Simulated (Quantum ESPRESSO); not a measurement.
## SmS under changes of volume

One of the cells (25.412 Å³/atom); the others are scaled copies at fixed shape and fractional positions:

```
CELL_PARAMETERS angstrom
0.00000 2.94000 2.94000
2.94000 0.00000 2.94000
2.94000 2.94000 0.00000
ATOMIC_POSITIONS crystal
Sm 0.50000 0.50000 0.50000
S 0.00000 0.00000 0.00000
```

| Quantity | Value |
| --- | --- |
| Program | Quantum ESPRESSO 7.5 |
| Functional | PBEsol |
| Potentials or basis | SSSP 1.3 efficiency PBE |
| Cutoff | 748 eV |
| Density cutoff | 5987 eV |
| k mesh | 8 × 8 × 8 |
| Occupations | fermi-dirac, width 0.05 eV |
| Spin | collinear spin, ferromagnetic start |
| Starting moments | [5.0, 0.0] μB |

| volume (Å³/atom) | energy over the lowest point (meV/atom) | pressure (GPa) | moment (μB per cell) |
| --- | --- | --- | --- |
| 23.887 | 0.00 | -2.4 | 5.87 |
| 24.396 | 9.87 | -3.6 | 5.88 |
| 24.904 | 23.25 | -4.6 | 5.89 |
| 25.412 | ? | ? | ? |
| 25.920 | 58.53 | -6.2 | 5.92 |
| 26.429 | 79.63 | -6.9 | 5.93 |
| 26.937 | 102.70 | -7.5 | 5.95 |

What does the run at 25.412 Å³/atom give?

Energy over the lowest point 39.62 meV/atom; pressure -5.5 GPa; moment 5.90 μB per cell.

Worked out: A Birch-Murnaghan fit of order 3 (a polynomial in V^(-2/3)) to the other rows has no minimum within the range. It gives 39.58 meV/atom at 25.412 Å³/atom, against the run's 39.62, and -dE/dV = -5.6 GPa, against -5.5. A straight line through the other rows of the moment, of slope 0.026 μB per Å³/atom, gives 5.91 μB, against the run's 5.90.

Energies are extrapolated to zero smearing.

Caveats: the potentials were made for another functional, which shifts forces and pressure; the magnetic or orbital state may not be the lowest; without U or exact exchange the f levels are misplaced, which can close gaps and shift moments and volumes.

Timing: 7 timed runs behind this (PBEsol single point; inputs of 2 atoms) needed 2.4 to 3.6 min of wall time each (median 3.1 min), on 2 MPI ranks of Intel Xeon Platinum 8375C (Ice Lake). Launch command: `OMP_NUM_THREADS=1 mpirun -n 2 pw.x -nk 2 -in pw.in > pw.out`. The hosts were shared with other jobs, which can slow a run.
